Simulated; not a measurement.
Ga interstitial in GaN

These are results of an electronic-structure code, DFT PBE, scalar-relativistic, plane waves, PAW, not measurements. Run with 420 eV cutoff, 2×2×2 k-mesh, shifted by half a step, Gaussian smearing of 0.01 eV, collinear spin in charge 0, +2 alone.

Host crystal, relaxed:

```xyz
4
Lattice="3.2184 0.0000 0.0000 -1.6092 2.7872 0.0000 0.0000 0.0000 5.2432" Properties=species:S:1:pos:R:3 pbc="T T T"
Ga    1.6092    0.9291    2.6170
Ga    0.0000    1.8581    5.2386
N     1.6092    0.9291    4.5923
N     0.0000    1.8581    1.9707
```

Supercell of 36 atoms, rows in host cell vectors: 1 2 -1; 1 -1 -1; -2 -1 -1. Atoms relax at the host's cell from a start displaced at random by 0.06 Å near the defect, so other minima may exist. The cell is small, so energies carry finite-size errors of tenths of an eV. The host's Kohn–Sham gap is 1.71 eV. Atoms are taken from and returned to the elements' standard states. Charged cells are corrected for image charges with the computed static dielectric tensor (mean 10.9) and aligned with the host's potential at far atoms (alignment terms reach 1.19 eV; the program doubts the alignment in some charges, where it is up to 1.19 eV). No band-filling term is added, and the Fermi level counts from the host's valence band top.

Starting moments were lost in some runs.

Defect: Ga interstitial at (0.000, 0.000, 0.208) of the host cell.

Q: What is the formation energy of the neutral defect?

A: 8.71 eV.

Q: Does the neutral defect carry a moment, and how do its surroundings relax?

A: It changes the cell's moment by 0.50 μB (a fraction, from partly filled bands). The nearest neighbours before are 3 N at 2.06 Å, 3 Ga at 2.16 Å, 3 Ga at 2.40 Å; after relaxation the atoms near the site are 1 N at 2.03 Å, 2 N at 2.04 Å, 1 Ga at 2.35 Å, 2 Ga at 2.36 Å, 1 Ga at 2.47 Å, 2 Ga at 2.48 Å; the largest move is 0.22 Å.

Q: Charges +3, +2, +1, 0 were computed. Which is stable where in the gap?

A: Among the charges computed the stable one is +3 at the valence band top, changing to +2 at 1.18 eV, changing to +1 at 1.31 eV. In charge 0 the extra carrier would gain by moving to a band edge of the host, so it isn't bound in the gap. In charge 0 the cell has partly filled bands: a level of the defect may be part filled, the carrier may sit in the host's bands, or levels may cross between the k points, so transitions that involve it are doubtful. Without the alignment that the program doubts, the level (+3/+2) would lie at 2.37 eV, outside the gap, so these runs don't decide whether the defect changes charge there. Other sites of the defect weren't tried. Levels between neighbouring charges: (+3/+2) 1.18 eV, (+2/+1) 1.31 eV, (+1/0) 2.88 eV.

Time and hardware: 7 of the runs behind this (inputs of 2 to 37 atoms) took 4 s to 2 min of wall time each (median 35 s), on 1 to 4 threads of Intel Xeon 6975P-C (Granite Rapids), where recorded. Of these: PBE single point (36 atoms), 6.8 s on 4 threads; PBE relaxation (4 runs, 37 atoms), 35 s to 2 min each on 4 threads. Launch command of the longest: `dft run input.yaml --threads 4 --pin off --max-ram 10240MiB --backend cpu --events-out ev --progress --plain --runs-dir out`. Each time covers all that its run computed. Some machines were shared with other jobs. The program was a development build.
